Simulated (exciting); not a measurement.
# YSe (Fm-3m) in exciting: single point with PBE

Aim: the single point of YSe with PBE.

Program: exciting sodium. These are calculated values, not measurements. Logs are shortened: lines on timing, memory, paths and dates and some standing lists are left out, and cuts for length are marked.

## Step 1: The crystal as given

Symmetry: Fm-3m, No. 225, cubic system. Conventional cell: a = 5.703 Å, b = 5.703 Å, c = 5.703 Å, α = 90.00°, β = 90.00°, γ = 90.00°. Y (site symmetry m-3m) is surrounded by 6 Se at 2.85 Å. Se (site symmetry m-3m) is surrounded by 6 Y at 2.85 Å.

## Step 2: Single point, PBE

File input.xml:

```xml
<input>
  <title>YSe</title>
  <structure speciespath="./" tshift="false">
    <crystal scale="1">
      <basevect>7.620566205258 0.000000000000 0.000000000000</basevect>
      <basevect>3.810283102629 6.599603925008 0.000000000000</basevect>
      <basevect>3.810283102629 2.199867975066 6.222166251418</basevect>
    </crystal>
    <species speciesfile="Y.xml" rmt="2.3">
      <atom coord="0.500000000000 0.500000000000 0.500000000000"/>
    </species>
    <species speciesfile="Se.xml" rmt="2">
      <atom coord="0.000000000000 0.000000000000 0.000000000000"/>
    </species>
  </structure>
  <groundstate do="fromscratch" ngridk="8 8 8" rgkmax="9" gmaxvr="14" lmaxapw="10" lmaxmat="10" lmaxvr="8" xctype="GGA_PBE" stype="Gaussian" swidth="0.00073499" nempty="14" ValenceRelativity="iora*" epsengy="1e-05" epspot="1e-05" maxscl="60" tforce="true" outputlevel="normal"/>
</input>
```

Potentials or basis: all-electron LAPW+lo, shipped species files, valence relativity iora*.

Started as:

```sh
$ OMP_NUM_THREADS=1 exciting_smp
```

INFO.OUT:

```text
================================================================================
EXCITING SODIUM started
[... 10 lines left out ...]

 Lattice vectors (cartesian) :
      7.6205662053      0.0000000000      0.0000000000
      3.8102831026      6.5996039250      0.0000000000
      3.8102831026      2.1998679751      6.2221662514

 Reciprocal lattice vectors (cartesian) :
      0.8245037361     -0.4760274540     -0.3366022407
      0.0000000000      0.9520549079     -0.3366022407
      0.0000000000      0.0000000000      1.0098067222

 Unit cell volume                           :     312.9296566077
 Brillouin zone volume                      :       0.7926708390

 Species :    1 (Y)
     parameters loaded from                 :    Y.xml
     name                                   :    yttrium
     nuclear charge                         :     -39.00000000
     electronic charge                      :      39.00000000
     atomic mass                            :  162065.45020000
     muffin-tin radius                      :       2.30000000
     # of radial points in muffin-tin       :     400

     atomic positions (lattice) :
       1 :   0.50000000  0.50000000  0.50000000

 Species :    2 (Se)
     parameters loaded from                 :    Se.xml
     name                                   :    selenium
     nuclear charge                         :     -34.00000000
     electronic charge                      :      34.00000000
     atomic mass                            :  143935.27480000
     muffin-tin radius                      :       2.00000000
     # of radial points in muffin-tin       :     350

     atomic positions (lattice) :
       1 :   0.00000000  0.00000000  0.00000000

 Total number of atoms per unit cell        :       2

 Spin treatment                             :    spin-unpolarised

 Number of Bravais lattice symmetries       :      48
 Number of crystal symmetries               :      48

 k-point grid                               :       8    8    8
 Total number of k-points                   :      29
 k-point set is reduced with crystal symmetries

 R^MT_min * |G+k|_max (rgkmax)              :       9.00000000
 Species with R^MT_min                      :       2 (Se)
 Maximum |G+k| for APW functions            :       4.50000000
 Maximum |G| for potential and density      :      14.00000000

 G-vector grid sizes                        :      36    36    36
 Total number of G-vectors                  :   14361

 Maximum angular momentum used for
     APW functions                          :      10
     computing H and O matrix elements      :      10
     potential and density                  :       8
     inner part of muffin-tin               :       2

 Total nuclear charge                       :     -73.00000000
 Total electronic charge                    :      73.00000000
 Total core charge                          :      46.00000000
 Total valence charge                       :      27.00000000

 Number of empty states                     :      14
 Total number of valence states             :      28

 Maximum Hamiltonian size                   :     558
 Maximum number of plane-waves              :     531
 Total number of local-orbitals             :      27

 Exchange-correlation type                  :      20
     Perdew-Burke-Ernzerhof, Phys. Rev. Lett. 77, 3865 (1996)
     Generalised gradient approximation (GGA)

 Smearing scheme                            :    Gaussian
 Smearing width                             :       0.00073499

 Using multisecant Broyden potential mixing
[... 16 lines left out ...]
+ SCF iteration number :    1                                                  +
++++++++++++++++++++++++++++++++++++++++++++++++++++++++++++++++++++++++++++++++
 Total energy                               :     -5817.34423846
 _______________________________________________________________
 Fermi energy                               :         0.35177504
 Kinetic energy                             :      5980.44831147
 Coulomb energy                             :    -11599.90043879
 Exchange energy                            :      -194.23590293
 Correlation energy                         :        -3.65620820
[... 386 lines left out ...]
 RMS change in effective potential (target) :  0.366803E-08  ( 0.100000E-04)
 Absolute change in total energy   (target) :  0.916166E-06  ( 0.100000E-04)
 Charge distance                   (target) :  0.246816E-08  ( 0.100000E-04)
 Abs. change in max-nonIBS-force   (target) :   0.00000      ( 0.500000E-04)

++++++++++++++++++++++++++++++++++++++++++++++++++++++++++++++++++++++++++++++++
| Convergency criteria checked for the last 2 iterations                       +
| Convergence targets achieved. Performing final SCF iteration                 +
++++++++++++++++++++++++++++++++++++++++++++++++++++++++++++++++++++++++++++++++
 Total energy                               :     -5816.08215030
 _______________________________________________________________
 Fermi energy                               :         0.36370105
 Kinetic energy                             :      5981.16673679
 Coulomb energy                             :    -11599.36994911
 Exchange energy                            :      -194.22138307
 Correlation energy                         :        -3.65755491

 DOS at Fermi energy (states/Ha/cell)       :        69.09840909

 Electron charges :
     core                                   :        46.00000000
     core leakage                           :         0.00086509
     valence                                :        27.00000000
     interstitial                           :         5.39212932
     charge in muffin-tin spheres :
                  atom     1     Y          :        36.28636213
                  atom     2    Se          :        31.32150855
     total charge in muffin-tins            :        67.60787068
     total charge                           :        73.00000000

++++++++++++++++++++++++++++++++++++++++++++++++++++++++++++++++++++++++++++++++
+ Self-consistent loop stopped                                                 +
++++++++++++++++++++++++++++++++++++++++++++++++++++++++++++++++++++++++++++++++
 STATE.OUT is written

--------------------------------------------------------------------------------
- Writing atomic positions and forces                                          -
--------------------------------------------------------------------------------

 Atomic positions (lattice) :
 atom     1   Y  :     0.50000000    0.50000000    0.50000000
 atom     2  Se  :     0.00000000    0.00000000    0.00000000

 Total atomic forces including IBS (cartesian) :
 atom     1   Y  :    -0.00000000    0.00000000    0.00000000
 atom     2  Se  :     0.00000000   -0.00000000   -0.00000000

 Atomic force components including IBS (cartesian) :
 atom     1   Y  :    -0.00000000    0.00000000    0.00000000   HF force
                 :     0.00000000   -0.00000000    0.00000000   core correction
                 :     0.00000000    0.00000000    0.00000000   IBS correction
 atom     2  Se  :     0.00000000   -0.00000000   -0.00000000   HF force
                 :    -0.00000000    0.00000000   -0.00000000   core correction
                 :    -0.00000000   -0.00000000   -0.00000000   IBS correction

********************************************************************************
[... 7 lines left out ...]
| EXCITING SODIUM stopped                                                      =
================================================================================
```

WARNINGS.OUT:

```text
Inversion symmetry is present. Consider using input%groundstate%solver%type = "inversionsymmetry"
```

Wall time 2.2 min (1 thread of Arm Neoverse V2, shared host); peak memory 0.14 GiB.

What came out:

- Free energy: -158263.6583 eV
- Band gap on the k mesh: none (metal or under the smearing width)
- All electrons inside the program's atomic spheres: Y 36.29; Se 31.32 (radii Y 2.3, Se 2.0 bohr)
